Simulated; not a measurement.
**Gd on a Zn site in ZnS, calculated**

All numbers are calculated (PBE, collinear spin, no spin-orbit coupling; PAW set soft_2, 420 eV, k-mesh 2×2×2 shifted by half a step), not measured.

The relaxed host crystal (Kohn–Sham gap 2.02 eV over the whole zone):

```cif
data_structure
_symmetry_space_group_name_H-M 'P 1'
_symmetry_Int_Tables_number 1
_cell_length_a 3.8483
_cell_length_b 3.8483
_cell_length_c 3.8483
_cell_angle_alpha 60.000
_cell_angle_beta 60.000
_cell_angle_gamma 60.000
_cell_volume 40.30
loop_
_atom_site_label
_atom_site_type_symbol
_atom_site_fract_x
_atom_site_fract_y
_atom_site_fract_z
_atom_site_occupancy
Zn1 Zn 0.00000 0.00000 0.00000 1
S1 S 0.25000 0.25000 0.25000 1
```

Supercell of 32 atoms, rows of the matrix [[-1,-1,3],[-1,-1,-1],[3,-1,-1]] times the cell vectors; Gd on a Zn site at (0.000, 0.000, 0.000) in fractions of the cell above. Atoms are relaxed at the host's cell; charged cells sit in a uniform background.

Distances from the Gd atom (Å), by shell of the perfect crystal:

```
shell  perfect crystal  charge +1  charge 0
  4 S             2.36       2.61      2.64
```

```json
{"charge": "+1", "moment of the cell (μB)": "7.00", "moment on Gd (μB)": "6.89", "4f electrons on Gd": "7.1", "gap of the cell on the mesh (eV)": "1.80", "carriers": "none in the bands"}
{"charge": "0", "moment of the cell (μB)": "6.00", "moment on Gd (μB)": "6.48", "4f electrons on Gd": "7.5", "gap of the cell on the mesh (eV)": "0.21", "carriers": "in a band of the host or near its edge"}
```

On this mesh the host's own supercell has a gap of 3.59 eV.

**Question.** What do these numbers say about the valence and the carriers?

**Answer.** The moment on Gd matches Gd3+ (4f7) at charge +1. At charge 0 the 4f count on Gd is 0.3 higher than at +1: part of the added electron fills a 4f level at the band edge, which lies too low without a U, and no level is taken from that state.

No formation energy is given, since the neutral cell holds a carrier in a band.

Relaxed cell at charge +1:

```
ZnS Gd_Zn charge 1
1.0
     5.4424    5.4424   -5.4424
    -5.4424   -5.4424   -5.4424
    -5.4424    5.4424    5.4424
Gd Zn S
1 15 16
Direct
  0.2500 0.5000 0.2500
  0.5070 0.2462 0.2500
  0.7500 0.0000 0.2500
  0.7500 0.5000 0.7500
  0.9962 0.5000 0.5070
  0.2500 0.2462 0.5070
  0.5038 0.0107 0.5038
  0.7607 0.7538 0.5038
  0.9962 0.7570 0.2500
  0.5070 0.5000 0.9962
  0.7393 0.2430 0.9930
  0.9930 0.2430 0.7393
  0.2500 0.0000 0.7500
  0.5038 0.7538 0.7607
  0.9930 0.9893 0.9930
  0.2500 0.7570 0.9962
  0.2500 0.5000 0.9734
  0.4959 0.2489 0.9989
  0.7531 0.0031 0.0041
  0.7469 0.5000 0.5011
  0.9734 0.5000 0.2500
  0.2500 0.2234 0.2500
  0.5011 0.9969 0.2500
  0.7469 0.7511 0.2500
  0.9989 0.7459 0.9989
  0.5011 0.5000 0.7469
  0.7531 0.2541 0.7531
  0.9989 0.2489 0.4959
  0.2500 0.9969 0.5011
  0.5266 0.7766 0.5266
  0.0041 0.0031 0.7531
  0.2500 0.7511 0.7469
```

Caveats: open f or d shells may hold a state above the lowest; at charge +1: Gd without a U keeps its half-filled shell, but its 4f levels lie too near the Fermi level; at charge 0: part of an electron has entered Gd's empty 4f levels, which lie too low without a U; semilocal functionals make gaps too small, which shifts levels too; small supercell, so energies and levels can be off by tenths of an eV; the atoms kept the symmetry of the start, so a distorted state could lie lower.

Timing: 6 of the runs behind this took 0.64 to 64 s of wall time each (median 4.5 s), on 8 threads of Arm Neoverse V2. For example: PBE cell relaxation (2 atoms), 1.2 s; PBE single point (32 atoms), 3.9 s; PBE phonon run, 5 s; PBE relaxation (2 runs, 32 atoms), 55 to 64 s each. Launch command: `dft run input.yaml --threads 8 --pin off --max-ram 16384MiB --backend cpu --events-out ev --progress --plain --runs-dir out`. This isn't a like-for-like benchmark. The machines were shared, and the program was a development build.
